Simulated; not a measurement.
**InBi under changes of volume**

One of the cells (29.752 Å³/atom); the others are scaled copies at fixed shape and fractional positions:

```
CELL_PARAMETERS angstrom
4.95890 0.00000 0.00000
0.00000 4.95890 0.00000
0.00000 0.00000 4.83960
ATOMIC_POSITIONS crystal
Bi 0.50000 0.00000 0.60820
Bi 0.00000 0.50000 0.39180
In 0.50000 0.50000 0.00000
In 0.00000 0.00000 0.00000
```

```yaml
Program: an electronic-structure code
Functional: RPBE
Potentials_or_basis: built-in PAW
Cutoff: "420 eV (not typed: the program's choice for these potentials)"
k_mesh: 6 × 6 × 6
Occupations: fermi-dirac, width 0.05 eV
Spin: no spin polarisation
```

```tsv
volume (Å³/atom)	energy over the lowest point (meV/atom)	pressure (GPa)	largest force (eV/Å)
27.967	81.73	7.4	0.412
28.562	?	?	?
29.157	37.62	4.6	0.256
29.752	22.58	3.5	0.188
30.347	11.58	2.5	0.125
30.942	4.17	1.5	0.067
31.537	0.00	0.7	0.014
```

Question: What does the run at 28.562 Å³/atom give?

Answer: Energy over the lowest point 57.16 meV/atom; pressure 5.9 GPa; largest force 0.331 eV/Å.

Worked out: A Birch-Murnaghan fit of order 3 (a polynomial in V^(-2/3)) to the other rows has its minimum at 32.12 Å³/atom, just outside them, with B0 = V·E''(V) = 38 GPa and B' = 4.9 at fixed shape and positions, which overstates the stiffness. It gives 57.16 meV/atom at 28.562 Å³/atom, against the run's 57.16, and -dE/dV = 5.9 GPa, against 5.9.

Energies are extrapolated to zero smearing.

Caveats: the PAW data sets come from PBE, with cores solved anew for the run's functional, which leaves a small shift of forces and pressure.

Timing: 7 timed runs behind this (RPBE single point; inputs of 4 atoms) took 2.2 to 2.6 s of wall time each (median 2.4 s), on 2 threads of Intel Xeon Platinum 8581C (Emerald Rapids). Launch command: `dft run input.yaml --threads 2 --pin off --max-ram 5120MiB --backend cpu --events-out ev --progress --plain --runs-dir out`. The hosts were shared with other jobs. The program was a development build.
